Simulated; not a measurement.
# BiSCl: relaxation

Input:

```yaml
crystal:
  lattice:
    - [7.864814, 0.0, 0.0]
    - [0.0, 4.054274, 0.0]
    - [0.0, 0.0, 10.138982]
  atoms:
    - { symbol: S, position: [0.8214, 0.25, 0.9514] }
    - { symbol: S, position: [0.6786, 0.75, 0.4514] }
    - { symbol: S, position: [0.3214, 0.25, 0.5486] }
    - { symbol: S, position: [0.1786, 0.75, 0.0486] }
    - { symbol: Bi, position: [0.13966, 0.25, 0.8677] }
    - { symbol: Bi, position: [0.36034, 0.75, 0.3677] }
    - { symbol: Bi, position: [0.63966, 0.25, 0.6323] }
    - { symbol: Bi, position: [0.86034, 0.75, 0.1323] }
    - { symbol: Cl, position: [0.5194, 0.25, 0.1927] }
    - { symbol: Cl, position: [0.9806, 0.75, 0.6927] }
    - { symbol: Cl, position: [0.0194, 0.25, 0.3073] }
    - { symbol: Cl, position: [0.4806, 0.75, 0.8073] }
  symmetry: { tolerance: 0.0003 }
kpoints:
  mp_grid: { grid: [4, 6, 3], shift: [0, 0, 0] }
magnetization:
  spin_polarized: false
scf:
  occupations: { method: fermi_dirac }
  lower_state_search: "off"
hamiltonian:
  pseudopotentials: { kind: paw }
  xc: r2scan
basis:
  ecutwfc: 500
  fft_grid_basis: typed
relax:
  max_steps: 40
  cell: { p_target: 20.0 }
output:
  forces: true
  stress: true
  eigenvalues: true
  bader: true
  populations: true
  elf: true
  write_potential: true
  volumetric_format: npy
  dos:
    e_range: [-12, 8]
    de: 0.05
    projected: { site_lists: { Bi: [Bi], Cl: [Cl], S: [S] } }
  write_density: true
checkpoint:
  read: saved_state
```

Launch command:

```bash
dft run input.yaml --threads 2 --pin off --max-ram 3584MiB --backend cpu --events-out ev --progress --plain --runs-dir out
```

Origin of the cell: a database entry, scaled a little.

The smearing width isn't typed, so it takes its default of 0.1 eV.

The saved state is a converged single point of the same cell.

Steps («new basis» is an SCF on plane waves selected anew at the same cell):

| step | ΔH (meV/atom) | max force component (eV/Å) | P (GPa) | volume (Å³) | SCF iterations | step was |
| --- | --- | --- | --- | --- | --- | --- |
| 1 | 0.0 | 0.260 | -1.70 | 323.29 | 5 | accepted |
| 2 | -387.6 | 0.832 | 9.41 | 279.13 | 7 | accepted |
| 3 | -575.2 | 0.744 | 19.82 | 243.03 | 7 | accepted |
| 4 | -599.9 | 0.468 | 21.83 | 234.56 | 7 | accepted |
| 5 | -609.1 | 0.261 | 20.24 | 236.86 | 6 | accepted |
| 6 | -613.4 | 0.134 | 19.70 | 237.44 | 6 | accepted |
| 7 | -617.7 | 0.180 | 20.16 | 235.91 | 6 | accepted |
| 8 | -625.0 | 0.253 | 20.48 | 234.28 | 7 | accepted |
| 9 | -627.1 | 0.271 | 20.67 | 234.24 | 6 | accepted |
| 10 | -636.9 | 0.136 | 19.64 | 234.80 | 6 | accepted |
| 11 | -634.9 | 0.344 | 19.18 | 235.80 | 6 | rejected |
| 12 | -638.7 | 0.093 | 19.89 | 234.04 | 9 | accepted |
| 13 | -641.3 | 0.083 | 20.10 | 232.14 | 6 | accepted |
| 14 | -642.1 | 0.141 | 20.18 | 228.96 | 6 | accepted |
| 15 | -642.7 | 0.032 | 19.73 | 229.92 | 5 | accepted |
| 16 | -642.8 | 0.003 | 20.04 | 229.66 | 5 | accepted |
| 17 | -642.4 | 0.003 | 20.02 | 229.66 | 6 | new basis |

The starting structure.

Space group Pnma (No. 62); the run's cell has a = 7.865 Å, b = 4.054 Å, c = 10.139 Å, α = 90.00°, β = 90.00°, γ = 90.00°. Shortest distances: Bi–S 2.64 Å, Bi–Cl 2.97 Å, Cl–S 3.41 Å.

After:

Space group Pnma (No. 62); the run's cell has a = 6.264 Å, b = 4.467 Å, c = 8.208 Å, α = 90.00°, β = 90.00°, γ = 90.00°. Shortest distances: Bi–S 2.59 Å, Bi–Cl 2.82 Å, Cl–S 3.11 Å, Cl–Cl 3.24 Å, S–S 3.36 Å.

```yaml
crystal:
  lattice:
    - [6.26359, 0.00000, 0.00000]
    - [0.00000, 4.46738, 0.00000]
    - [0.00000, 0.00000, 8.20763]
  atoms:
    - { symbol: S, position: [0.82688, 0.25000, 0.92236] }
    - { symbol: S, position: [0.67312, 0.75000, 0.42236] }
    - { symbol: S, position: [0.32688, 0.25000, 0.57764] }
    - { symbol: S, position: [0.17312, 0.75000, 0.07764] }
    - { symbol: Bi, position: [0.24039, 0.25000, 0.90907] }
    - { symbol: Bi, position: [0.25961, 0.75000, 0.40907] }
    - { symbol: Bi, position: [0.74039, 0.25000, 0.59093] }
    - { symbol: Bi, position: [0.75961, 0.75000, 0.09093] }
    - { symbol: Cl, position: [0.48054, 0.25000, 0.19972] }
    - { symbol: Cl, position: [0.01946, 0.75000, 0.69972] }
    - { symbol: Cl, position: [0.98054, 0.25000, 0.30028] }
    - { symbol: Cl, position: [0.51946, 0.75000, 0.80028] }
```

```yaml
Enthalpy_lowered_by: 642.4 meV/atom
Volume_change: -28.96 %
Final_pressure: 20.02 GPa
Relaxation_steps_listed: 17
Gap_on_the_mesh: 1.75 eV
```

Caveats: no spin-orbit coupling, though heavy elements are present; the relaxation held the start's symmetry, so the end may be a saddle point.

The run took 13 min on 2 threads of Arm Neoverse V1 (shared host), peak memory 1.6 GiB, from a saved density.
